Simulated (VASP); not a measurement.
# Si in VASP: further runs, part 2 of 2

VASP 6.6.1.

**3. Single point, PBE (strained and moved within the space group)**

File INCAR:

```
SYSTEM = C
PREC = Accurate
ENCUT = 520
EDIFF = 1E-7
ISMEAR = 0
SIGMA = 0.1
LREAL = .False.
LASPH = .True.
NELM = 100
ALGO = Normal
ISIF = 2
LWAVE = .False.
LCHARG = .False.
GGA = PE
NBANDS = 11
```

File KPOINTS:

```
regular mesh
0
Gamma
  21 21 6
  0 0 0
```

File POSCAR:

```
C
1.0
    2.4776862128      0.0000000000      0.0000000000
   -1.2388431064      2.1457392029      0.0000000000
    0.0000000000      0.0000000000      9.3656141798
C
2
Direct
    0.3333333300      0.6666666700      0.0000000000
    0.6666666700      0.3333333300      0.0000000000
```

Potentials or basis: VASP PAW PBE potentials, release 64 (C).

Started as:

```console
> cat potpaw_PBE.64/C/POTCAR > POTCAR
> mpirun -np 1 vasp_std > vasp.out
```

OUTCAR:

```text
SYSTEM = C
   PREC = Accurate
   ENCUT = 520
   EDIFF = 1E-7
   ISMEAR = 0
   LREAL = .False.
   LASPH = .True.
   NELM = 100
   ISIF = 2
   GGA = PE

 ion  position               nearest neighbor table
   1  0.333  0.667  0.000-   2 1.43   2 1.43   2 1.43
   2  0.667  0.333  0.000-   1 1.43   1 1.43   1 1.43

  LATTYP: Found a hexagonal cell.
 ALAT       =     2.4776862128
 C/A-ratio  =     3.7799839751

  Lattice vectors:

 A1 = (   2.4776862128,   0.0000000000,   0.0000000000)
 A2 = (  -1.2388431064,   2.1457392029,   0.0000000000)
 A3 = (   0.0000000000,   0.0000000000,   9.3656141798)

Analysis of symmetry for initial positions (statically):
=====================================================================
 Subroutine PRICEL returns:
 Original cell was already a primitive cell.

 Routine SETGRP: Setting up the symmetry group for a
 hexagonal supercell.

 Subroutine GETGRP returns: Found 24 space group operations
 (whereof 24 operations were pure point group operations)
 out of a pool of 24 trial point group operations.

The static configuration has the point symmetry D_6h.

Analysis of symmetry for dynamics (positions and initial velocities):
=====================================================================
 Subroutine PRICEL returns:
 Original cell was already a primitive cell.

 Routine SETGRP: Setting up the symmetry group for a
 hexagonal supercell.

 Subroutine GETGRP returns: Found 24 space group operations
 (whereof 24 operations were pure point group operations)
 out of a pool of 24 trial point group operations.

The dynamic configuration has the point symmetry D_6h.

 Subroutine INISYM returns: Found 24 space group operations
 (whereof 24 operations are pure point group operations),
[... 119 lines left out ...]
  Thomas-Fermi vector in A             =   2.011622
   LORBIT       =      0    0 simple, 1 ext, 2 COOP (PROOUT), +10 PAW based schemes
   GGA     = PE    functional components
   LHFCALC =     F    Hartree Fock is set to
   AEXX    =    0.0000 exact exchange contribution
   IVDW    =     0    specifies the selected vdW correction
   LEPSILON=     F    determine dielectric tensor
   LRPA    =     F    only Hartree local field effects (RPA)
 non-spin polarized calculation
 Gauss-broadening in eV      SIGMA  =   0.10
  energy-cutoff  :      520.00
  volume of cell :       49.79
 maximum number of plane-waves:      1364
   NGX =  9   NGY =  9   NGZ = 35

 number of electron       7.9999997 magnetization

 Free energy of the ion-electron system (eV)
  ---------------------------------------------------
  ext. energy  EPLUGINS =         0.00000000
  ---------------------------------------------------
  free energy    TOTEN  =       -18.44877762 eV

  energy without entropy =      -18.44826588  energy(sigma->0) =      -18.44852175

 E-fermi :  -1.0938     XC(G=0):  -4.5442

 val. band max:       -1.0938265325   @ k =   0.3333   0.3333   0.1667
 cond. band min:      -1.0938260250   @ k =   0.3333   0.3333   0.1667
 fundamental gap:      0.0000005075
 Fermi energy:        -1.0938263547

 k-point     1 :       0.0000    0.0000    0.0000
  band No.  band energies     occupation
      1     -20.5026      2.00000
      2      -8.6157      2.00000
      3      -4.1451      2.00000
      4      -4.1451      2.00000
      5       2.0196      0.00000
      6       3.8580      0.00000
      7       5.2682      0.00000
      8       7.1194      0.00000
      9       7.1194      0.00000
     10      10.1583      0.00000
     11      10.7015      0.00000
[... 309 lines left out ...]
 k-point    24 :       0.1905    0.0952    0.0000
  band No.  band energies     occupation
      1     -19.0271      2.00000
      2      -8.2521      2.00000
      3      -6.8806      2.00000
      4      -6.5887      2.00000
      5       4.0432      0.00000
      6       5.7927      0.00000
      7       6.1338      0.00000
      8       7.2147      0.00000
      9       7.7699      0.00000
     10      10.6849      0.00000
     11      12.4038      0.00000

 [... further k-points ...]

------------------------ aborting loop because EDIFF is reached ----------------------------------------

  FORCE on cell =-STRESS in cart. coord.  units (eV):
  Direction    XX          YY          ZZ          XY          YZ          ZX
  --------------------------------------------------------------------------------------
  -------------------------------------------------------------------------------------
  Total       -0.5350834     -0.5350834     -0.0102574     -0.0000000     -0.0000000      0.0000000
  in kB      -17.2175982    -17.2175982     -0.3300580     -0.0000000     -0.0000000      0.0000000
  external PRESSURE =     -11.5884182 kB  Pullay stress =       0.0000000 kB

 VOLUME and BASIS-vectors are now :
 -----------------------------------------------------------------------------
  energy-cutoff  :      520.00
  volume of cell :       49.79
      direct lattice vectors                 reciprocal lattice vectors
     2.477686213  0.000000000  0.000000000     0.403602359  0.233019931  0.000000000
    -1.238843106  2.145739203  0.000000000     0.000000000  0.466039861  0.000000000
     0.000000000  0.000000000  9.365614180     0.000000000  0.000000000  0.106773563

 POSITION                                       TOTAL-FORCE (eV/Angst)
 -----------------------------------------------------------------------------------
     -0.00000      1.43049      0.00000         0.000000     -0.000000      0.000000
      1.23884      0.71525      0.00000        -0.000000      0.000000      0.000000
 -----------------------------------------------------------------------------------
    total drift:                                0.000000     -0.000000     -0.000000

  FREE ENERGIE OF THE ION-ELECTRON SYSTEM (eV)
  ---------------------------------------------------
  free  energy   TOTEN  =       -18.4487776169 eV

  energy  without entropy=      -18.4482658803  energy(sigma->0) =      -18.44852175
```

OSZICAR:

```text
N       E                     dE             d eps       ncg     rms          rms(c)
DAV:   1     0.264808373728E+02    0.26481E+02   -0.35942E+03  4240   0.574E+02
DAV:   2    -0.175083995437E+02   -0.43989E+02   -0.41403E+02  5535   0.129E+02
DAV:   3    -0.196443628957E+02   -0.21360E+01   -0.21264E+01  5443   0.286E+01
DAV:   4    -0.196663354682E+02   -0.21973E-01   -0.21964E-01  5878   0.344E+00
DAV:   5    -0.196665301040E+02   -0.19464E-03   -0.19461E-03  5407   0.277E-01    0.620E+00
DAV:   6    -0.187960798116E+02    0.87045E+00   -0.70223E-01  4976   0.480E+00    0.364E+00
DAV:   7    -0.184579261079E+02    0.33815E+00   -0.95156E-01  5129   0.555E+00    0.951E-01
DAV:   8    -0.184496577801E+02    0.82683E-02   -0.22124E-02  5282   0.890E-01    0.146E-01
DAV:   9    -0.184487725874E+02    0.88519E-03   -0.49943E-04  5072   0.139E-01    0.103E-01
DAV:  10    -0.184466377574E+02    0.21348E-02   -0.42510E-03  4576   0.265E-01    0.835E-02
DAV:  11    -0.184479716488E+02   -0.13339E-02   -0.16198E-04  4593   0.703E-02    0.636E-02
DAV:  12    -0.184485894424E+02   -0.61779E-03   -0.87050E-05  4619   0.549E-02    0.210E-02
DAV:  13    -0.184487331264E+02   -0.14368E-03   -0.10346E-05  4499   0.161E-02    0.248E-03
DAV:  14    -0.184487762949E+02   -0.43169E-04   -0.14121E-06  4463   0.528E-03    0.224E-03
DAV:  15    -0.184487775463E+02   -0.12513E-05   -0.85588E-08  4816   0.158E-03    0.238E-04
DAV:  16    -0.184487776169E+02   -0.70612E-07   -0.46382E-09  4700   0.298E-04
   1 F= -.18448778E+02 E0= -.18448522E+02  d E =-.511737E-03
```

Wall time 38 s (1 thread of Intel Xeon 6975P-C (Granite Rapids), shared host); peak memory 0.21 GiB.

What came out:

```yaml
Free_energy: -18.4488 eV
Band_gap_on_the_k_mesh: none (metal or under the smearing width)
```

**4. Single point, PBE (C replaced by Sn, lengths x 1.497, strained and moved within the space group)**

File INCAR:

```
PREC = Accurate
ENCUT = 520
EDIFF = 1E-7
ISMEAR = 0
SIGMA = 0.1
LREAL = False
LASPH = True
NELM = 100
ALGO = Normal
ISIF = 2
LWAVE = False
LCHARG = True
GGA = PE
LELF = True
LVHAR = True
NBANDS = 21
```

File KPOINTS:

```
Automatic mesh
0
Gamma
  6 6 2
```

File POSCAR:

```
Sn
1.0
    3.8524131846      0.0000000000      0.0000000000
   -1.9262065923      3.3362876837      0.0000000000
    0.0000000000      0.0000000000     12.9863760077
Sn
2
Direct
    0.3333333300      0.6666666700      0.0000000000
    0.6666666700      0.3333333300      0.0000000000
```

Potentials or basis: VASP PAW PBE potentials, release 64 (Sn_d).

Started as:

```console
> cat potpaw_PBE.64/Sn_d/POTCAR > POTCAR
> mpirun -np 1 vasp_std > vasp.out
```

Wall time 32 s (1 thread of Intel Xeon 6975P-C (Granite Rapids), shared host); peak memory 0.29 GiB.

Results (log left out):

```yaml
Free_energy: -0.7787 eV
Band_gap_on_the_k_mesh: none (metal or under the smearing width)
```

Levels at points of the mesh, in eV from the Fermi level:
| k point | band 12 | band 13 | band 14 | band 15 | band 16 | band 17 |
| --- | --- | --- | --- | --- | --- | --- |
| (0.00, 0.00, 0.00) | -4.19 | -0.01 | -0.01 | 2.38 | 3.73 | 3.81 |
| (0.50, 0.00, 0.00) | -8.44 | -2.98 | -1.36 | 0.82 | 2.07 | 5.51 |
| (0.00, 0.00, 0.50) | -4.19 | -0.01 | -0.01 | 2.46 | 3.36 | 3.73 |
| (0.50, 0.00, 0.50) | -8.44 | -2.98 | -1.36 | 0.82 | 2.07 | 5.56 |

**5. Overview**

| potentials or basis | cell | k mesh | gap on the mesh (eV) |
| --- | --- | --- | --- |
| VASP PAW PBE potentials, release 64 (Si) | C replaced by Si, lengths x 1.276, strained and moved within the space group | 9 × 9 × 2 | none |
| VASP PAW PBE potentials, release 64 (C) | strained and moved within the space group | 21 × 21 × 6 | none |
| VASP PAW PBE potentials, release 64 (Sn_d) | C replaced by Sn, lengths x 1.497, strained and moved within the space group | 6 × 6 × 2 | none |

Alike in all rows: task single point; level PBE; no spin polarisation; cutoff (eV) 520; smearing gaussian 0.1 eV.

Caveats: the cell as given lies far from equilibrium (some runs).

Total energies depend on the potentials used, so only differences within one code and one set of settings carry meaning.
